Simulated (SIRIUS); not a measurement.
**GaP in SIRIUS: convergence with wave cutoff**

Input of the first run (wave cutoff 139.3 eV); the others differ in this setting and in those tied to it:

sirius.json

```json
{
  "control": {
    "processing_unit": "cpu",
    "verbosity": 2,
    "num_bands_to_print": 16,
    "print_forces": true,
    "print_stress": true
  },
  "parameters": {
    "electronic_structure_method": "pseudopotential",
    "xc_functionals": ["XC_GGA_X_PBE", "XC_GGA_C_PBE"],
    "gk_cutoff": 3.2,
    "pw_cutoff": 10.0,
    "ngridk": [4, 4, 4],
    "shiftk": [0, 0, 0],
    "smearing": "gaussian",
    "smearing_width": 0.0018374661,
    "num_bands": 16,
    "num_mag_dims": 0,
    "num_dft_iter": 100,
    "energy_tol": 1e-08,
    "density_tol": 1e-06
  },
  "iterative_solver": {
    "type": "davidson",
    "min_tolerance": 1e-10
  },
  "mixer": {
    "type": "anderson",
    "beta": 0.7,
    "max_history": 8
  },
  "settings": {
    "tol_ne": 1e-10
  },
  "unit_cell": {
    "lattice_vectors": [
      [0.0, 0.707106781187, 0.707106781187],
      [0.707106781187, 0.0, 0.707106781187],
      [0.707106781187, 0.707106781187, 0.0]
    ],
    "lattice_vectors_scale": 7.2831660764,
    "atom_coordinate_units": "lattice",
    "atom_types": ["Ga", "P"],
    "atom_files": {
      "Ga": "Ga.json",
      "P": "P.json"
    },
    "atoms": {
      "Ga": [
        [-0.007258, 0.004261, 0.00064]
      ],
      "P": [
        [0.74286, 0.749758, 0.753001]
      ]
    }
  }
}
```

Potentials or basis: JTH 2.0 PBE (PAW).

The run is started by

```bash
$ upf_to_json Ga.GGA_PBE-JTH.UPF
$ upf_to_json P.GGA_PBE-JTH.UPF
$ OMP_NUM_THREADS=1 sirius.scf --input=sirius.json --output=out.json --task=0
```

The cell isn't the ideal one: atoms moved at random, drawn with an rms of 0.02 Å.

Hardware: 1 thread of Arm Neoverse N1, on a shared host.

```csv
wave cutoff,"energy less the tightest run, at zero smearing (meV/atom)",pressure (GPa),largest force (eV/Å),gap on the mesh (eV),SCF cycles,CPU time (s),peak memory (GiB)
139.3 eV,34875.09,-1028.10,0.129,0.911,22,20,0.14
200.6 eV,3761.34,-140.83,0.145,1.606,27,26,0.16
273.1 eV,248.79,-11.03,0.155,1.612,27,38,0.19
356.7 eV,17.27,2.69,0.156,1.597,27,54,0.23
451.4 eV,8.42,2.78,0.155,1.591,29,71,0.28
557.3 eV,4.00,2.95,0.155,1.587,27,68,0.34
737 eV,0.99,2.91,0.155,1.586,27,140,0.47
941.8 eV,0.00,2.93,0.155,1.586,27,220,0.61
```

Against the tightest run, the energy stays within 1 meV/atom from 737 eV on; the pressure stays within 0.1 GPa from 557.3 eV on; the largest force stays within 0.005 eV/Å from 273.1 eV on; the gap on the mesh stays within 0.01 eV from 451.4 eV on. The tightest run that finished is the yardstick and may itself not be fully converged.

Caveat, for the tightest run too: the k mesh is coarse (spacing up to 0.50 Å⁻¹), so the values aren't converged.
